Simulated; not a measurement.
## Calculated ³³S NMR of the central transition for NaBS2O8

Cell: a Materials Project structure (computed, not necessarily an observed phase), taken as it stands.

```cif
data_NaBS2O8
_symmetry_space_group_name_H-M 'P2/c'
_symmetry_Int_Tables_number 13
_cell_length_a 5.5528
_cell_length_b 7.6875
_cell_length_c 7.8860
_cell_angle_alpha 90.000
_cell_angle_beta 108.665
_cell_angle_gamma 90.000
loop_
_atom_site_label
_atom_site_type_symbol
_atom_site_symmetry_multiplicity
_atom_site_Wyckoff_symbol
_atom_site_fract_x
_atom_site_fract_y
_atom_site_fract_z
Na Na 2 f 0.5000 0.5670 0.7500
B B 2 e 0.0000 0.9581 0.2500
S S 4 g 0.1298 0.2232 0.4962
O9 O 4 g 0.8732 0.2850 0.4176
O13 O 4 g 0.1788 0.0609 0.3940
O17 O 4 g 0.1736 0.1538 0.6877
O21 O 4 g 0.3349 0.3434 0.5107
```

One atom of each set is listed.

All values are calculated (DFT, PBE, plane waves and PAW (field gradients read without the response of the frozen cores, which leaves them typically 4 to 6 % off), scalar-relativistic, 420 eV cutoff, Γ-centred 5×3×4 k-points, Fermi–Dirac smearing 0.02 eV), not measured.

³³S has I = 3/2 and Q = -69.40 mb (Pyykkö 2018); at 18.8 T its Larmor frequency is ν₀ = 61.5 MHz. Only the quadrupole interaction is simulated: positions count from each site's isotropic chemical shift, and shift anisotropy, dipolar and J coupling are left out.

Question: Simulate the second-order pattern (static powder, Gaussian broadening 20 kHz) of site S (4 O at 1.44–1.56 Å).

Answer: The calculation gives C_Q = 9.63 MHz and η = 0.64, so ν_Q = 4.82 MHz and the centre of gravity lies at -697 ppm (-42.9 kHz).

```tsv
offset (kHz)	height
-225.4	1
-214.2	7
-202.9	24
-191.7	37
-180.4	40
-169.2	42
-157.9	44
-146.7	45
-135.4	48
-124.2	50
-112.9	53
-101.7	56
-90.4	61
-79.2	66
-67.9	75
-56.7	89
-45.4	100
-34.2	94
-22.9	84
-11.7	81
-0.4	80
10.8	78
22.1	83
33.3	96
44.6	80
55.8	52
67.1	42
78.3	38
89.6	34
100.8	22
112.1	6
123.3	1
```

The largest force is 0.3 eV/Å, so the atoms aren't at the calculated equilibrium and relaxing them would move these values.

Hardware: 1 thread of Intel Xeon Platinum 8375C CPU @ 2.90GHz (Ice Lake) (x86_64; 2 cores open to the job, memory cap 2.5 GiB, no GPU), a shared host with a load of 0.5 a core. Wall time 40 s, CPU time 40 s, peak memory 0.87 GiB.
